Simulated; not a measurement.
# MgBr2 (P-3m1): a single-point run

Aim: a sound single-point run of MgBr2 (P-3m1). The structure is shown as the input types it.

The COD entry's cell or inner coordinates are ideal or old and differ from later refinements, so a difference from it is no clean test against experiment.

Program: an electronic-structure code. Level of theory: DFT PBEsol, scalar-relativistic, plane waves, PAW. These are calculated values, not measurements.

2 further runs of the same task are left out: 1 that didn't finish, 1 set aside as unsound or not needed.

## Step 1: The calculation

input.yaml

```yaml
crystal:
  lattice:
    - [3.818525757981, 0.0, 0.0]
    - [-1.90926287899, 3.306940311417, 0.0]
    - [0.0, 0.0, 6.6008344529]
  atoms:
    - { symbol: Xx, position: [0.0, 0.0, 0.0] }
    - { symbol: Br, position: [0.3333333333333, 0.6666666666667, 0.2277581274] }
    - { symbol: Br, position: [0.6666666666667, 0.3333333333333, 0.7722418726] }
basis:
  ecutwfc: 420
  ecutrho_ratio: 4
kpoints:
  mp_grid: { grid: [10, 10, 6] }
hamiltonian:
  xc: pbesol
scf:
  occupations: { method: gaussian, width: 0.05 }
  max_iter: 50
output:
  forces: true
  stress: true
```

The run is started by

```bash
> dft run input.yaml --threads 4 --pin off --max-ram 4096MiB --backend cpu --events-out ev --progress --plain --runs-dir out
```

What happens when this is run?

Nothing was computed: the input was turned down at the start. Its message: «line 7 column 17: `Xx` is not an element symbol (H … Og, case-exact)»

An atom's symbol is no element symbol as the program reads them.

Fix: mend the symbol.
